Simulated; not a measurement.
Crystal: EuZn2P2.

```
Eu Zn P
1.0
     4.06419    0.00000    0.00000
    -2.03209    3.51969    0.00000
     0.00000    0.00000    6.91073
Eu Zn P
1 2 2
Direct
  0.00000 0.00000 0.00000
  0.33333 0.66667 0.63406
  0.66667 0.33333 0.36594
  0.33333 0.66667 0.27023
  0.66667 0.33333 0.72977
```

The cell is a database's computed one.

Program: an electronic-structure code. Alike in all runs: task band structure; potentials or basis all-electron LAPW, scalar-relativistic; spin collinear, ferromagnetic start; cell as given; k mesh 8 × 8 × 4; smearing fermi-dirac 0.05 eV; basis error allowed 0.002 eV/atom.

Order these runs on this cell by their pressure, lowest first.
A. level LDA; cutoff (eV) 235
B. level r2SCAN; cutoff (eV) 234
C. level PBEsol; cutoff (eV) 235

A (-5.6 GPa), C (-3.1 GPa), B (-0.3 GPa).

Caveats: an open f shell can end in a state above the lowest; a cell with one magnetic atom can't hold antiferromagnetic order, which such compounds often take.

Not every run made on this cell is shown here.

Wall time of the runs with 5 atoms in the input: PBEsol band structure, 42 s; LDA band structure, 44 s; r2SCAN band structure, 58 s. They ran on 4 threads of Arm Neoverse V2. This isn't a like-for-like benchmark. The hosts were shared, so the times are rough. The program was a development build.
